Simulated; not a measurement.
Crystal: Ta2O5.

```
CELL_PARAMETERS angstrom
4.41862 -3.32676 0.00000
4.41862 3.32676 0.00000
-4.17589 0.00000 4.45973
ATOMIC_POSITIONS crystal
Ta 0.79473 0.76807 0.88091
Ta 0.23193 0.20527 0.11909
O 0.01684 0.50278 0.03111
O 0.10721 0.08208 0.27369
O 0.91792 0.89279 0.72631
O 0.49722 0.98316 0.96889
O 0.54314 0.45686 0.50000
```

The cell comes from a database or a generator and needn't be the stable form of this composition.

```yaml
Program: an electronic-structure code
Task: relaxation of cell and atoms
Functional: BLYP
Potentials_or_basis: built-in PAW
Cutoff: "420 eV (not typed: the program's choice for these potentials)"
k_mesh: 5 × 5 × 5
Occupations: fermi-dirac, width 0.05 eV
Spin: no spin polarisation
```

At the start: volume 18.73 Å³/atom.

Task: Where does the relaxation end?

Result: It ends after 9 steps and the volume is 19.12 Å³/atom (+2.1 %); space group C2/m (No. 12, to 0.05 Å).

Step by step:
| step | energy change (eV) | largest force (eV/Å) | volume (Å³) |
| --- | --- | --- | --- |
| 1 | 0.0000 | 0.1455 | 131.11 |
| 2 | -0.0038 | 0.2536 | 134.19 |
| 3 | -0.0119 | 0.1088 | 134.04 |
| 4 | -0.0306 | 0.0842 | 133.80 |
| 5 | -0.0315 | 0.0351 | 133.70 |
| 6 | -0.0317 | 0.0034 | 133.67 |
| 7 | -0.0420 | 0.0034 | 133.67 |
| 8 | -0.0415 | 0.0042 | 133.85 |
| 9 | -0.0421 | 0.0042 | 133.85 |

Final structure:
```yaml
crystal:
  lattice:
    - [4.40416, -3.36473, 0.02907]
    - [4.40416, 3.36473, 0.02907]
    - [-4.13288, 0.00000, 4.48884]
  atoms:
    - { symbol: Ta, position: [0.79498, 0.76385, 0.87867] }
    - { symbol: Ta, position: [0.23615, 0.20502, 0.12133] }
    - { symbol: O, position: [0.01557, 0.48443, 0.00000] }
    - { symbol: O, position: [0.10818, 0.07703, 0.27118] }
    - { symbol: O, position: [0.92297, 0.89182, 0.72882] }
    - { symbol: O, position: [0.51557, 0.98443, 0.00000] }
    - { symbol: O, position: [0.51557, 0.48443, 0.50000] }
```

Caveat: the plane-wave basis is chosen anew once the cell has moved, so the energies of steps on either side of that aren't comparable; the pressure holds a Pulay correction of +0.5 GPa for the finite cutoff; the PAW data sets come from PBE, with cores solved anew for the run's functional, which leaves a small shift of forces and pressure.

Run time: the BLYP cell relaxation behind this (7 atoms in its input) needed 37 s on 4 threads of Intel Xeon Platinum 8488C (Sapphire Rapids), with a peak memory of 0.59 GiB. Command: `dft run input.yaml --threads 4 --pin off --max-ram 11264MiB --backend cpu --events-out ev --progress --plain --runs-dir out`. The host was shared, so the time is rough. The program was a development build.
